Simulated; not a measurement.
**TiSi: a vibration from a frozen displacement**

Computed with DFT r2SCAN, scalar-relativistic, plane waves, PAW. The runs took a 500 eV cutoff, a Γ-centred 6×12×8 mesh and Gaussian smearing (0.15 eV). No spin polarisation. Energies are free energies at this smearing, counted from the undisturbed cell; pressure is positive in compression.

Reference structure (relaxed at this level; it needn't be the usual structure):

```
Ti Si
1.0
     6.50165    0.00000    0.00000
     0.00000    3.63548    0.00000
     0.00000    0.00000    4.98819
Ti Si
4 4
Direct
  0.67599 0.25000 0.37139
  0.32401 0.75000 0.62861
  0.82401 0.75000 0.87139
  0.17599 0.25000 0.12861
  0.54389 0.25000 0.85535
  0.45611 0.75000 0.14465
  0.95611 0.75000 0.35535
  0.04389 0.25000 0.64465
```

Atom 1 (Ti) is moved by x along the Cartesian unit vector (0.000, 0.000, 1.000); the cell and all other atoms stay fixed. The cell's volume is 117.90 Å³; the moved atoms weigh 47.867 u together and the others 255.941 u.

```
  x (Å)  ΔE (meV/cell) total force on the moved atoms along the move (eV/Å) pressure (GPa)
-0.1000          59.62                                                1.1772          0.2372
-0.0600          21.79                                                0.7139          0.0957
 0.0000           0.00                                                0.0100          0.0135
 0.0800          37.83                                               -0.9649          0.1526
```

Problem. What frequency belongs to this motion?

Solution. The force constant is k = −dF/dx = 11.926 eV/Å², from the parabola through x = -0.0600, 0 and 0.0800. In every cell the moved atoms swing against the rest, so the mass is μ = m₁m₂/(m₁ + m₂) = 40.325 u, and ν̃ = 521.5 cm⁻¹ × √(|k|/μ) = 284 cm⁻¹. The pattern needn't be a normal mode: ν̃² is then a weighted mean of the squared nonzero frequencies at the zone centre of this cell, so it lies between the lowest and the highest of them.

Problem. How far does the harmonic law reach?

Solution. At x = -0.100 Å, kx²/2 = 59.63 meV against the computed 59.62 meV (-0.0 %): the well is still close to harmonic there.

In a metal these slopes depend on the k mesh and the smearing.

The restoring force shows a slight asymmetry that the energy check hides: titanium meets a stiffer wall towards positive x than towards negative x. Its site lacks a symmetry operation reversing this displacement, so a cubic term is allowed. At -0.1000 Å this term lowers the energy, while the small residual force at the origin raises it by a similar amount. The almost perfect harmonic energy therefore owes something to cancellation, though the anharmonicity is weak.

The stiffness probably reflects Ti 3d–Si 3p bonding together with short-range repulsion, as the displacement shortens some Ti–Si contacts and stretches others. The pressure rises for both signs of x, roughly with the square of the displacement. This means that the force constant would grow on compression, so vibration along this pattern should favour thermal expansion. The positive curvature shows resistance to this one displacement, but doesn't establish the dynamical stability of the crystal as a whole.

Cost: 4 of the runs behind this (r2SCAN single point; inputs of 8 atoms) needed 45 s to 2.1 min of wall time each, on 2 threads of Arm Neoverse V1 or Intel Xeon Platinum 8488C (Sapphire Rapids). Launch command: `dft run input.yaml --threads 2 --pin off --max-ram 5120MiB --backend cpu --events-out ev --progress --plain --runs-dir out`. The hosts were shared, so the times are rough. The program was a development build.
